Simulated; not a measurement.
## MnHg: strain energy, fitted

MnHg, Pm-3m, a = 3.239 Å. The structure is a COD entry; whether it is the stable form wasn't checked. The program: PBEsol, PAW, 420 eV, Γ-centred 14×14×14 mesh on 2 atoms, Gaussian smearing 0.10 eV; collinear spin, largest moment 3.7 μB. Series: shear of c along a, cell held, atoms fixed by symmetry; x is the strain in per cent (engineering shear). y is the free energy over the unstrained cell, V0 = 16.997 Å³/atom. Symmetry makes y even in x.

```
x (%) y (meV/atom)
  0.0          0.00
  1.5          0.64
  3.0          2.55
  4.5          5.79
  6.0         10.44
  9.0             ?
```

**Question.** Fit y = c2 x² + c4 x⁴ to the other rows, turn c2 into a modulus, and predict the missing energy.

**Answer.** Least squares on the rows shown. y = 0.28097 x² + 0.00025030 x⁴. In eV per unit strain² c2 is 2.810; this is the shear stiffness (E = ½ C V0 γ²): 2 × 2.810 × 160.2 / (16.997) = 53 GPa. At x = 9.0 the fit asked for gives 24.40 meV/atom. The run gave 24.08 meV/atom, so the fit is 0.32 meV/atom too high, 1.3 % of the span of the series, against an rms of 0.004 meV/atom on the fitted rows. The row lies outside the fitted range. With a term in x⁶ added, a fit to the same known rows predicts 24.90 meV/atom, further off still.

Only parallel moments were tried here. Spin–orbit coupling is left out, which can shift energies with elements as heavy as these.

Time and hardware: 6 of the runs behind this (PBEsol single point; inputs of 2 atoms) needed 20 to 48 s of wall time each (median 47 s), on one thread (processor not recorded). The program was a development build.
